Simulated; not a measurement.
Runs of the program on ZrO2. The typed cell holds 9 atoms: a = 5.421 Å, b = 5.426 Å, c = 5.743 Å, α = 107.33°, β = 107.32°, γ = 110.93°. The cell comes from a database or a generator and needn't be the stable form of this composition.

| level | gap on the mesh (eV) | pressure (GPa) | largest force (eV/Å) |
| --- | --- | --- | --- |
| revPBE | 4.14 | (d) | 0.30 |
| BLYP | 4.12 | (c) | 0.40 |
| RPBE | 4.15 | (a) | 0.35 |
| PBEsol | 4.05 | -2.3 | 0.13 |
| PBE | (b) | 2.3 | 0.16 |

Alike in all rows: task band structure; potentials or basis built-in PAW; no spin polarisation; cell as given; k mesh 5 × 5 × 5; cutoff (eV) 420; smearing fermi-dirac 0.05 eV.

Problem. Fill in the values left out.

Solution. (a) 5.5; (b) 4.10; (c) 6.8; (d) 4.7.

Caveats: the PAW data sets come from PBE, with cores solved anew for the run's functional, which leaves a small shift of forces and pressure (some runs).

A k mesh can miss the band edges, and the runs leave out spin-orbit coupling on Zr.

Run times: 5 timed runs behind this (inputs of 9 atoms) took 7.3 to 9.2 s of wall time each (median 7.8 s), on 4 threads of Intel Xeon Platinum 8488C (Sapphire Rapids). The hosts were shared with other jobs. The program was a development build.
